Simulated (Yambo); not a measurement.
# TiSi (Amm2) in Yambo: a series of runs

Runs on TiSi. Level: PBEsol. Tasks: optical spectrum.

Program: Yambo 5.3.0. These are calculated values, not measurements. Logs are shortened: lines on timing, memory, paths and dates and some standing lists are left out, and cuts for length are marked.

## 1. The structure

The structure is orthorhombic, space group Amm2 (No. 38). The conventional cell has a = 3.799 Å, b = 3.613 Å, c = 4.279 Å, α = 90.00°, β = 90.00°, γ = 90.00°. Ti (site symmetry mm2) is surrounded by 8 Si at 2.62 to 2.90 Å and 4 Ti at 2.80 Å. Si (site symmetry mm2) has 8 Ti at 2.62 to 2.90 Å and 4 Si at 2.80 Å as nearest neighbours.

The cell comes from a database or a generator and needn't be the stable form of this composition.

## 2. Optical spectrum, PBEsol

Input file optics3.in:

```
optics
chi
Chimod= "IP"
% BndsRnXd
 1 | 23 |
%
% LongDrXd
 1 | 1 | 1 |
%
% QpntsRXd
 1 | 1 |
%
% EnRngeXd
 0 | 20 | eV
%
% DmRngeXd
 0.3 | 0.3 | eV
%
ETStpsXd= 150
```

Input file scf.in:

```
&CONTROL
  calculation = 'scf'
  prefix = 'pwscf'
  outdir = './tmp'
  pseudo_dir = './pseudo'
/
&SYSTEM
  ibrav = 0
  nat = 2
  ntyp = 2
  ecutwfc = 84
  nbnd = 14
  occupations = 'smearing'
  smearing = 'fd'
  degauss = 0.00367493
  force_symmorphic = .true.
/
&ELECTRONS
  conv_thr = 4d-10
  electron_maxstep = 120
  mixing_beta = 0.5
/
ATOMIC_SPECIES
Ti    47.8670 Ti.upf
Si    28.0850 Si.upf
CELL_PARAMETERS angstrom
   3.7989490000    0.0000000000    0.0000000000
   0.0000000000    1.8066970000    2.1394810000
   0.0000000000   -1.8066970000    2.1394810000
ATOMIC_POSITIONS angstrom
Ti     0.0000000000    0.0000000000    0.1918515402
Si     1.8994745000    0.0000000000    2.3819441028
K_POINTS automatic
12 14 14 0 0 0
```

Input file nscf.in:

```
&CONTROL
  calculation = 'nscf'
  prefix = 'pwscf'
  outdir = './tmp'
  pseudo_dir = './pseudo'
/
&SYSTEM
  ibrav = 0
  nat = 2
  ntyp = 2
  ecutwfc = 84
  nbnd = 33
  occupations = 'smearing'
  smearing = 'fd'
  degauss = 0.00367493
  force_symmorphic = .true.
/
&ELECTRONS
  conv_thr = 1d-08
  diago_full_acc = .true.
  diago_thr_init = 1d-06
/
ATOMIC_SPECIES
Ti    47.8670 Ti.upf
Si    28.0850 Si.upf
CELL_PARAMETERS angstrom
   3.7989490000    0.0000000000    0.0000000000
   0.0000000000    1.8066970000    2.1394810000
   0.0000000000   -1.8066970000    2.1394810000
ATOMIC_POSITIONS angstrom
Ti     0.0000000000    0.0000000000    0.1918515402
Si     1.8994745000    0.0000000000    2.3819441028
K_POINTS automatic
12 14 14 0 0 0
```

Potentials or basis: PseudoDojo 0.4.1 SR PBEsol standard.

The run is started by

```
> OMP_NUM_THREADS=1 pw.x -in scf.in > scf.out
> OMP_NUM_THREADS=1 pw.x -in nscf.in > nscf.out
> cd tmp/pwscf.save; p2y; mv SAVE ../..; cd ../..
> OMP_NUM_THREADS=1 yambo
> OMP_NUM_THREADS=1 yambo -F optics3.in -J optics3 -C optics3_out
```

Yambo's report:

```text
[... sections 02.01 to 02.04 as in the set-up run ...]

[... 5 lines left out ...]
  [X] Bosonic    Temperature                        :  0.258606E-1   300.100    [eV K]
  [X] Finite Temperature mode                       : yes
  [X] El. density                                   :  0.54479E+24 [cm-3]
  [X] Fermi Level                                   :  13.16818 [eV]

  [X] === Gaps and Widths ===
  [X] Conduction Band Min                           :  13.16818 [eV]
  [X] Valence Band Max                              :  13.16818 [eV]
  [X] Filled Bands                                  :   7
  [X] Metallic Bands                                :   8  10
  [X] Empty Bands                                   :   11   33

  [X] === Metallic Characters ===
  [X] N of el / N of met el                         :  16.00000   2.01305
  [X] Average metallic occ.                         :  0.167754

  [WARNING] [X] Metallic system

 [03] Transferred momenta grid and indexing
 ==========================================

 IBZ Q-points                                      :   399
 BZ  Q-points                                      :  2352

 K/Q-points units:
 rlu = crystal or reduced units; cc = cartesian coordinates; iku = interal k-units

 Q [  1]        [rlu]:  0.000000  0.000000  0.000000
 Q [  2]        [rlu]:   0.0000     -0.13825E-17  0.71429E-01
 Q [  3]        [rlu]:   0.0000     -0.11695E-16  0.14286
 Q [  4]        [rlu]:   0.0000      0.25599E-16  0.21429
 Q [  5]        [rlu]:   0.0000     -0.55301E-17  0.28571
 Q [  6]        [rlu]:   0.0000      0.16920E-16  0.35714
[... 42 lines left out ...]
 Q [ 49]        [rlu]:  0.000000  0.357143  0.357143
 Q [ 50]        [rlu]:  0.000000  0.357143  0.428571

 Remaining 349 points informations can be written running with -fatlog

 [04] Dipoles
 ============

  [04.01] Setup: observables and procedures
  =========================================

  [WF-Oscillators/G space/Transverse up loader] Normalization (few states)  min/max  :  0.28401E-16   1.0000

  [WR./optics3//ndb.dipoles]------------------------------------------------------
   Brillouin Zone Q/K grids (IBZ/BZ)                :   399  2352   399  2352
   RL vectors                                       :   3469 [WF]
   Fragmentation                                    : yes
   Electronic Temperature                           :  300.1000 [K]
   Bosonic    Temperature                           :  300.1000 [K]
   DIP band range                                   :   1  23
   DIP band range limits                            :  10   8
   DIP e/h energy range                             : -1.000000 -1.000000 [eV]
   RL vectors in the sum                            :   3469
   [r,Vnl] included                                 : yes
   Bands ordered                                    : yes
   Direct v evaluation                              : no
   Approach used                                    : G-space v
   Dipoles computed                                 : R V P [G-space]
   Wavefunctions                                    : Perdew, Burke & Ernzerhof SOL(X)+Perdew, Burke & Ernzerhof SOL(C)

  [WARNING] [r,Vnl^pseudo] included in position and velocity dipoles.

  [WARNING] In case H contains other non local terms, these are neglected

 [05] Optics
 ===========

 [X-CG] R(p) Tot o/o(of R):   41999  301354     100

 [WARNING] The system is a metal but Drude term not included.
```

It took 4.6 min on 1 thread of Arm Neoverse V2, shared host; peak memory 0.39 GiB.

What came out:

| Property | Result |
| --- | --- |
| Band gap on the k mesh, mean-field level | none (metal or under the smearing width) |

Dielectric function (along the field direction of the input):
```tsv
energy (eV)	real part	imaginary part
0.27	67.62	45.07
1.21	11.19	28.73
2.28	4.78	17.39
3.36	3.34	13.50
4.30	2.45	12.67
5.37	-1.40	12.41
6.44	-4.43	9.40
7.52	-4.42	5.07
8.46	-3.59	3.84
9.53	-3.13	2.38
10.60	-2.31	1.59
11.68	-1.81	0.99
12.62	-1.32	0.76
13.69	-0.96	0.47
14.77	-0.59	0.34
15.84	-0.31	0.27
16.78	-0.12	0.24
17.85	0.05	0.21
18.93	0.19	0.19
20.00	0.28	0.19
```

Caveat: the intraband (Drude) term of the metal is left out; the ground state has no gap, which makes the many-body step unreliable; independent-particle spectra lack excitons.

## 3. Optical spectrum, PBEsol

Input file optics4.in:

```
optics
chi
Chimod= "HARTREE"
% BndsRnXd
 1 | 23 |
%
NGsBlkXd= 1 Ry
% LongDrXd
 1 | 1 | 1 |
%
% QpntsRXd
 1 | 1 |
%
% EnRngeXd
 0 | 10 | eV
%
% DmRngeXd
 0.3 | 0.3 | eV
%
ETStpsXd= 150
```

scf.in is that of step 2.

nscf.in is that of step 2.

Potentials or basis: PseudoDojo 0.4.1 SR PBEsol standard.

The run is started by

```
> OMP_NUM_THREADS=1 pw.x -in scf.in > scf.out
> OMP_NUM_THREADS=1 pw.x -in nscf.in > nscf.out
> cd tmp/pwscf.save; p2y; mv SAVE ../..; cd ../..
> OMP_NUM_THREADS=1 yambo
> OMP_NUM_THREADS=1 yambo -F optics4.in -J optics4 -C optics4_out
```

Yambo's report:

```text
[... sections 02.01 to 02.04 as in the set-up run ...]

[... 5 lines left out ...]
  [X] Bosonic    Temperature                        :  0.258606E-1   300.100    [eV K]
  [X] Finite Temperature mode                       : yes
  [X] El. density                                   :  0.54479E+24 [cm-3]
  [X] Fermi Level                                   :  13.16818 [eV]

  [X] === Gaps and Widths ===
  [X] Conduction Band Min                           :  13.16818 [eV]
  [X] Valence Band Max                              :  13.16818 [eV]
  [X] Filled Bands                                  :   7
  [X] Metallic Bands                                :   8  10
  [X] Empty Bands                                   :   11   33

  [X] === Metallic Characters ===
  [X] N of el / N of met el                         :  16.00000   2.01305
  [X] Average metallic occ.                         :  0.167754

  [WARNING] [X] Metallic system

 [03] Transferred momenta grid and indexing
 ==========================================

 IBZ Q-points                                      :   399
 BZ  Q-points                                      :  2352

 K/Q-points units:
 rlu = crystal or reduced units; cc = cartesian coordinates; iku = interal k-units

 Q [  1]        [rlu]:  0.000000  0.000000  0.000000
 Q [  2]        [rlu]:   0.0000     -0.13825E-17  0.71429E-01
 Q [  3]        [rlu]:   0.0000     -0.11695E-16  0.14286
 Q [  4]        [rlu]:   0.0000      0.25599E-16  0.21429
 Q [  5]        [rlu]:   0.0000     -0.55301E-17  0.28571
 Q [  6]        [rlu]:   0.0000      0.16920E-16  0.35714
[... 42 lines left out ...]
 Q [ 49]        [rlu]:  0.000000  0.357143  0.357143
 Q [ 50]        [rlu]:  0.000000  0.357143  0.428571

 Remaining 349 points informations can be written running with -fatlog

 [04] Dipoles
 ============

  [04.01] Setup: observables and procedures
  =========================================

  [WF-Oscillators/G space/Transverse up loader] Normalization (few states)  min/max  :  0.28401E-16   1.0000

  [WR./optics4//ndb.dipoles]------------------------------------------------------
   Brillouin Zone Q/K grids (IBZ/BZ)                :   399  2352   399  2352
   RL vectors                                       :   3469 [WF]
   Fragmentation                                    : yes
   Electronic Temperature                           :  300.1000 [K]
   Bosonic    Temperature                           :  300.1000 [K]
   DIP band range                                   :   1  23
   DIP band range limits                            :  10   8
   DIP e/h energy range                             : -1.000000 -1.000000 [eV]
   RL vectors in the sum                            :   3469
   [r,Vnl] included                                 : yes
   Bands ordered                                    : yes
   Direct v evaluation                              : no
   Approach used                                    : G-space v
   Dipoles computed                                 : R V P [G-space]
   Wavefunctions                                    : Perdew, Burke & Ernzerhof SOL(X)+Perdew, Burke & Ernzerhof SOL(C)

  [WARNING] [r,Vnl^pseudo] included in position and velocity dipoles.

  [WARNING] In case H contains other non local terms, these are neglected

 [05] Optics
 ===========

 [X-CG] R(p) Tot o/o(of R):   41999  301354     100

 [WARNING] The system is a metal but Drude term not included.
```

o-optics4.eps_q1_inv_rpa_dyson:

```text
# Absorption @ Q(1):  0.577350269     0.577350269     0.577350269    [q->0 direction]
#
# [ X ] Hartree size                              :   7
# [GEN] GF Energies                               : Perdew, Burke & Ernzerhof SOL(X)+Perdew, Burke & Ernzerhof SOL(C)
# [GEN] Green`s Function                          : Retarded
#
# [GEN] Gauge                                     : Length
# [GEN] [r,Vnl] included                          : yes
#
#    E[1] [eV]          Im(eps)            Re(eps)            Im(eps_o)          Re(eps_o)
#
        0.000000           0.95453E-13        101.1626           0.17999E-15        101.3548
        0.067114           17.90371           97.38909           17.91380           97.57973
        0.134228           31.50049           88.21259           31.51857           88.39981
        0.201342           39.99987           77.52630           40.02357           77.71013
        0.268456           45.04128           67.43903           45.06904           67.62072
        0.335570           47.99691           58.15320           48.02834           58.33451
[... 142 lines left out ...]
        9.932886           2.038720          -2.736020           2.007685          -2.866388
        10.00000           1.969894          -2.689730           1.936553          -2.815287
#
```

It took 4.8 min on 1 thread of Arm Neoverse V2, shared host; peak memory 1.4 GiB.

Results:

| Property | Result |
| --- | --- |
| Band gap on the k mesh, mean-field level | none (metal or under the smearing width) |

Dielectric function (along the field direction of the input):
| energy (eV) | real part | imaginary part |
| --- | --- | --- |
| 0.27 | 67.44 | 45.04 |
| 0.74 | 21.49 | 40.21 |
| 1.28 | 10.18 | 27.38 |
| 1.74 | 6.76 | 20.96 |
| 2.28 | 4.80 | 17.22 |
| 2.82 | 4.37 | 15.00 |
| 3.29 | 3.51 | 13.57 |
| 3.83 | 2.93 | 13.11 |
| 4.36 | 2.48 | 12.79 |
| 4.83 | 0.78 | 13.28 |
| 5.37 | -1.39 | 12.42 |
| 5.84 | -3.01 | 11.18 |
| 6.38 | -4.19 | 9.62 |
| 6.91 | -5.03 | 7.17 |
| 7.38 | -4.63 | 5.38 |
| 7.92 | -3.87 | 4.39 |
| 8.46 | -3.54 | 3.77 |
| 8.93 | -3.40 | 3.26 |
| 9.46 | -3.07 | 2.44 |
| 10.00 | -2.69 | 1.97 |

Caveat: the intraband (Drude) term of the metal is left out; the ground state has no gap, which makes the many-body step unreliable; these spectra lack excitons.

## 4. Optical spectrum, PBEsol

Input file optics5.in:

```
optics
chi
tddft
Chimod= "LRC"
% BndsRnXd
 1 | 23 |
%
NGsBlkXd= 1 Ry
% LongDrXd
 0 | 0 | 1 |
%
% QpntsRXd
 1 | 1 |
%
% EnRngeXd
 0 | 20 | eV
%
% DmRngeXd
 0.3 | 0.3 | eV
%
ETStpsXd= 200
LRC_alpha= -1.0
```

scf.in is that of step 3.

nscf.in is that of step 3.

Potentials or basis: PseudoDojo 0.4.1 SR PBEsol standard.

The run is started by

```
> OMP_NUM_THREADS=1 pw.x -in scf.in > scf.out
> OMP_NUM_THREADS=1 pw.x -in nscf.in > nscf.out
> cd tmp/pwscf.save; p2y; mv SAVE ../..; cd ../..
> OMP_NUM_THREADS=1 yambo
> OMP_NUM_THREADS=1 yambo -F optics5.in -J optics5 -C optics5_out
```

Yambo's report:

```text
[... sections 02.01 to 02.04 as in the set-up run ...]

[... 5 lines left out ...]
  [X] Bosonic    Temperature                        :  0.258606E-1   300.100    [eV K]
  [X] Finite Temperature mode                       : yes
  [X] El. density                                   :  0.54479E+24 [cm-3]
  [X] Fermi Level                                   :  13.16818 [eV]

  [X] === Gaps and Widths ===
  [X] Conduction Band Min                           :  13.16818 [eV]
  [X] Valence Band Max                              :  13.16818 [eV]
  [X] Filled Bands                                  :   7
  [X] Metallic Bands                                :   8  10
  [X] Empty Bands                                   :   11   33

  [X] === Metallic Characters ===
  [X] N of el / N of met el                         :  16.00000   2.01305
  [X] Average metallic occ.                         :  0.167754

  [WARNING] [X] Metallic system

 [03] Transferred momenta grid and indexing
 ==========================================

 IBZ Q-points                                      :   399
 BZ  Q-points                                      :  2352

 K/Q-points units:
 rlu = crystal or reduced units; cc = cartesian coordinates; iku = interal k-units

 Q [  1]        [rlu]:  0.000000  0.000000  0.000000
 Q [  2]        [rlu]:   0.0000     -0.13825E-17  0.71429E-01
 Q [  3]        [rlu]:   0.0000     -0.11695E-16  0.14286
 Q [  4]        [rlu]:   0.0000      0.25599E-16  0.21429
 Q [  5]        [rlu]:   0.0000     -0.55301E-17  0.28571
 Q [  6]        [rlu]:   0.0000      0.16920E-16  0.35714
[... 42 lines left out ...]
 Q [ 49]        [rlu]:  0.000000  0.357143  0.357143
 Q [ 50]        [rlu]:  0.000000  0.357143  0.428571

 Remaining 349 points informations can be written running with -fatlog

 [04] Dipoles
 ============

  [04.01] Setup: observables and procedures
  =========================================

  [WF-Oscillators/G space/Transverse up loader] Normalization (few states)  min/max  :  0.28401E-16   1.0000

  [WR./optics5//ndb.dipoles]------------------------------------------------------
   Brillouin Zone Q/K grids (IBZ/BZ)                :   399  2352   399  2352
   RL vectors                                       :   3469 [WF]
   Fragmentation                                    : yes
   Electronic Temperature                           :  300.1000 [K]
   Bosonic    Temperature                           :  300.1000 [K]
   DIP band range                                   :   1  23
   DIP band range limits                            :  10   8
   DIP e/h energy range                             : -1.000000 -1.000000 [eV]
   RL vectors in the sum                            :   3469
   [r,Vnl] included                                 : yes
   Bands ordered                                    : yes
   Direct v evaluation                              : no
   Approach used                                    : G-space v
   Dipoles computed                                 : R V P [G-space]
   Wavefunctions                                    : Perdew, Burke & Ernzerhof SOL(X)+Perdew, Burke & Ernzerhof SOL(C)

  [WARNING] [r,Vnl^pseudo] included in position and velocity dipoles.

  [WARNING] In case H contains other non local terms, these are neglected

 [05] Optics
 ===========

 [X-CG] R(p) Tot o/o(of R):   41999  301354     100

 [WARNING] The system is a metal but Drude term not included.
```

o-optics5.eps_q1_inv_LRC_dyson:

```text
# Absorption @ Q(1):   0.00000000      0.00000000      1.00000000    [q->0 direction]
#
# [ X ] Hartree size                              :   7
# [GEN] GF Energies                               : Perdew, Burke & Ernzerhof SOL(X)+Perdew, Burke & Ernzerhof SOL(C)
# [GEN] Green`s Function                          : Retarded
#
# [GEN] Gauge                                     : Length
# [GEN] [r,Vnl] included                          : yes
#
#    E[1] [eV]          Im(eps)            Re(eps)            Im(eps_o)          Re(eps_o)
#
        0.000000          -0.34746E-14       -12.64578           0.45286E-15        160.0111
        0.100503           0.398620          -12.63098           48.74895           143.7995
        0.201005           0.780404          -12.58238           75.15977           111.4370
        0.301508           1.136838          -12.48078           84.43730           81.48066
        0.402010           1.483769          -12.31295           85.01450           56.32948
        0.502513           1.838531          -12.08688           79.57851           36.08527
[... 192 lines left out ...]
        19.89950           0.197661           0.252561           0.175413           0.285793
        20.00000           0.192299           0.264928           0.172945           0.298280
#
```

Wall time 4.8 min (1 thread of Arm Neoverse V2, shared host); peak memory 1.5 GiB.

What came out:

```yaml
Band_gap_on_the_k_mesh_mean-field_level: none (metal or under the smearing width)
```

Dielectric function (along the field direction of the input):
```csv
energy (eV),real part,imaginary part
0.30,-12.48,1.14
0.80,-11.25,2.96
1.31,-9.71,4.50
1.81,-7.83,5.42
2.31,-6.20,6.40
2.81,-5.23,7.13
3.32,-4.67,7.69
3.82,-4.64,7.62
4.32,-4.87,8.06
4.82,-5.88,6.92
5.33,-5.91,5.51
5.83,-5.49,4.24
6.33,-4.90,3.44
6.83,-4.29,2.75
7.34,-3.81,2.20
7.84,-3.22,1.78
8.34,-2.67,1.64
8.84,-2.47,1.59
9.35,-2.25,1.22
9.85,-1.92,1.07
10.35,-1.62,0.92
10.85,-1.39,0.88
11.36,-1.24,0.82
11.86,-1.11,0.73
12.36,-0.94,0.65
12.86,-0.84,0.63
13.37,-0.80,0.52
13.87,-0.64,0.39
14.37,-0.51,0.33
14.87,-0.37,0.29
15.38,-0.27,0.28
15.88,-0.17,0.25
16.38,-0.07,0.24
16.88,0.01,0.24
17.39,0.08,0.25
17.89,0.11,0.26
18.39,0.16,0.24
18.89,0.20,0.24
19.40,0.22,0.24
20.00,0.26,0.19
```

Caveat: the intraband (Drude) term of the metal is left out; the ground state has no gap, which makes the many-body step unreliable; the long-range kernel's strength is typed, not fitted to the crystal's screening; independent-particle spectra lack excitons.

[end of part 1 of 2]
